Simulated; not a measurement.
# Deforming LaAg

```xyz
2
Lattice="3.8080 0.0000 0.0000 0.0000 3.8080 0.0000 0.0000 0.0000 3.8183" Properties=species:S:1:pos:R:3 pbc="T T T"
La    1.9040    1.9040    1.9091
Ag    0.0000    0.0000    0.0000
```

Atom numbers follow the list: La1, Ag2.

Structure from Materials Project entry mp-1948 (possibly hypothetical), not relaxed further.

Spin–orbit coupling is left out, though it moves levels of the heavy atoms by tenths of an eV or more.

Computed with DFT, PBEsol, all-electron PAW with datasets made for the crystal, scalar-relativistic.

Numerical set-up: a Γ-centred 10×10×10 k mesh, Fermi–Dirac smearing of 0.05 eV, cutoff 260 eV (chosen by the program for this cell), no spin polarisation.

The unchanged cell is at -2.41 GPa, so energy changes include a term −P ΔV where the volume moves.

In a metal, stresses and small energies carry noise from the k mesh.

x, y and z are the Cartesian axes of the cell as listed; fractional coordinates follow a strain, and an engineering shear is twice the off-diagonal strain component.

Question: With this change (x and y strained by -1.5 %, z held), what becomes of the energy and stress?

Answer: Energy change -9 meV/atom; stress change (xx, yy, zz, yz, xz, xy) 1.52, 1.52, 1.46, 0.00, 0.00, 0.00 GPa, compression positive.

Question: With this change (xy engineering shear strain of +1.5 %), what becomes of the energy and stress?

Answer: Energy change under 1 meV/atom; stress change (xx, yy, zz, yz, xz, xy) 0.01, 0.01, 0.01, 0.00, 0.00, -0.30 GPa, compression positive.

With atom 2 (Ag) moved by (0.0173, 0.0173, 0.0173) Å: energy change under 1 meV/atom; stress change (xx, yy, zz, yz, xz, xy) 0.01, 0.01, 0.01, 0.01, 0.01, 0.01 GPa, compression positive; change of the force on Ag2 (-0.033, -0.033, -0.033) eV/Å.

Question: What force constant does this one finite step give for Ag2 along its displacement (all its periodic images move with it)?

Answer: k = −ΔF·u/|u|² = 1.88 eV/Å², so the force pulls the atom back.

Cost: 4 timed runs behind this (inputs of 2 atoms) needed 14 to 45 s of wall time each, on one thread (processor not recorded). The program was a development build.
